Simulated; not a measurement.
SrZrO₃, space group P4mm, an equation of state with a fit

With the program, Python API.

Run as a notebook:

In [1]:
```python
import dft
import numpy as np
from pymatgen.analysis.eos import EOS
```

In [2]:
```python
VECTORS = np.array([
    [4.17686, 0.0, 0.0],
    [0.0, 4.17686, 0.0],
    [0.0, 0.0, 4.27499],
])
SITES = [
    ("Sr", (0.5, 0.5, 0.55898)),
    ("Zr", (0.0, 0.0, 0.0046)),
    ("O", (0.0, 0.0, 0.479)),
    ("O", (0.5, 0.0, 0.95071)),
    ("O", (0.0, 0.5, 0.95071)),
]
```

In [3]:
```python
def build(cell):
    crystal = dft.Crystal(lattice=dft.Lattice.of(cell))
    for symbol, position in SITES:
        crystal = crystal.atom(symbol, position)
    return crystal
```

In [4]:
```python
# uniform scaling of the cell
volumes, energies = [], []
for scale in np.linspace(0.92, 1.08, 7):
    cell = VECTORS * scale ** (1 / 3)
    calc = (
        build(cell).calculation()
        .pseudopotentials("paw")
        .occupations("fermi_dirac", width=0.05)
        .functional("pbesol")
        .basis(470)
        .kpoints(6, 6, 6)
    )
    data = calc.run(threads=1, backend="cpu").report
    volumes.append(abs(np.linalg.det(cell)) / len(SITES))
    energies.append(data["free_energy_ev"] / len(SITES))
    print(f"V = {volumes[-1]:8.4f} A^3/atom  F = {energies[-1]:.5f} eV/atom")
```
```text
V =  13.7231 A^3/atom  F = -1862.46187 eV/atom
V =  14.1209 A^3/atom  F = -1862.47030 eV/atom
V =  14.5187 A^3/atom  F = -1862.46712 eV/atom
V =  14.9164 A^3/atom  F = -1862.45396 eV/atom
V =  15.3142 A^3/atom  F = -1862.43215 eV/atom
V =  15.7120 A^3/atom  F = -1862.40293 eV/atom
V =  16.1097 A^3/atom  F = -1862.36730 eV/atom
```

In [5]:
```python
for form in ["birch_murnaghan", "vinet", "murnaghan"]:
    fit = EOS(eos_name=form).fit(volumes, energies)
    print(f"{form:18s} V0 {fit.v0:8.4f} A^3/atom  B0 {fit.b0_GPa:7.1f} GPa  B1 {fit.b1:5.2f}")
```
```text
birch_murnaghan    V0  14.2024 A^3/atom  B0   161.6 GPa  B1  4.33
vinet              V0  14.2027 A^3/atom  B0   161.4 GPa  B1  4.24
murnaghan          V0  14.2017 A^3/atom  B0   161.9 GPa  B1  4.54
```

A third-order Birch-Murnaghan fit through the 7 points has its minimum at 14.20 Å³ an atom, 4.8 % below the typed cell, with a bulk modulus of 162 GPa and dB/dP = 4.3. From that minimum the energy rises by 8.7 meV an atom on the compressed side and 103.2 meV on the expanded side. The window is off centre, so dB/dP is rough.

Absolute energies stand on the zero of these potentials, so only differences at equal settings mean something. Spin is left out of this run. Shape and fractional positions are held along the curve, so the bulk modulus is an upper value where they are free to relax. The structure comes from a database of computed cells and needn't be a stable or known phase. Run time: 53 s on 1 thread of Arm Neoverse V1, on a shared host, peak memory 0.51 GiB.
